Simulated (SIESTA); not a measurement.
A run of SIESTA 5.4.2:

Contents of GaAs.fdf:

```
SystemName                      GaAs
SystemLabel                     GaAs
NumberOfSpecies                 2
NumberOfAtoms                   4
%block ChemicalSpeciesLabel
  1  33 As
  2  31 Ga
%endblock ChemicalSpeciesLabel

LatticeConstant                 1.0 Ang
%block LatticeVectors
     3.9935904432     0.0000000000     0.0000000000
    -1.9967952216     3.4585507761     0.0000000000
     0.0000000000     0.0000000000     6.5861091900
%endblock LatticeVectors
AtomicCoordinatesFormat         Fractional
%block AtomicCoordinatesAndAtomicSpecies
     0.6666666667     0.3333333333     0.8740159000  1  As
     0.3333333333     0.6666666667     0.3740159000  1  As
     0.6666666667     0.3333333333     0.4999841000  2  Ga
     0.3333333333     0.6666666667     0.9999841000  2  Ga
%endblock AtomicCoordinatesAndAtomicSpecies

%block kgrid.MonkhorstPack
    8   0   0  0.0
    0   8   0  0.0
    0   0   4  0.0
%endblock kgrid.MonkhorstPack
XC.Functional                   VDW
XC.Authors                      BH
PAO.BasisSize                   DZP
PAO.EnergyShift                 0.003 Ry
Mesh.Cutoff                     800 Ry
OccupationFunction              FD
ElectronicTemperature           0.05 eV
MaxSCFIterations                120
SCF.MustConverge                false
SCF.Mixer.Method                Pulay
SCF.Mixer.Weight                0.25
SCF.Mixer.History               8
SCF.DM.Tolerance                5.0e-05
SCF.H.Tolerance                 1.0e-03 eV
WriteForces                     true
Charge.Mulliken                 end
BandLinesScale                  ReciprocalLatticeVectors
%block BandLines
    1    0.000000   0.000000   0.000000  \Gamma
   11    0.500000   0.000000   0.000000  M
    7    0.333333   0.333333   0.000000  K
   13    0.000000   0.000000   0.000000  \Gamma
    6    0.000000   0.000000   0.500000  A
   11    0.500000   0.000000   0.500000  L
    7    0.333333   0.333333   0.500000  H
   13    0.000000   0.000000   0.500000  A
    1    0.500000   0.000000   0.500000  L
    6    0.500000   0.000000   0.000000  M
    1    0.333333   0.333333   0.000000  K
    6    0.333333   0.333333   0.500000  H
%endblock BandLines
%block PAO.Basis
  As 4
  n=4 0 2
    5.501 0.000
  n=4 1 2
    7.400 0.000
  n=3 2 2
    2.896 0.000
  n=4 2 1
    7.400
  Ga 4
  n=4 0 2
    6.562 0.000
  n=4 1 2
    9.500 0.000
  n=3 2 2
    3.590 0.000
  n=4 2 1
    9.500
%endblock PAO.Basis
```

Potentials or basis: PseudoDojo 0.4 standard (PBE files), DZP (energy shift 0.003 Ry; two zetas on semicore shells).

Command:

```bash
$ siesta GaAs.fdf > GaAs.out 2>&1
```

Hardware: 1 thread of Intel(R) Xeon(R) Processor @ 2.50GHz (Skylake/Cascade Lake), on a shared host.

Problem. Estimate the wall time of this run.

Solution. Wall time 12 min on 1 thread of Intel(R) Xeon(R) Processor @ 2.50GHz (Skylake/Cascade Lake) (shared host), peak memory 0.78 GiB. Counts: scf iterations 9, k points 150, bands 92.
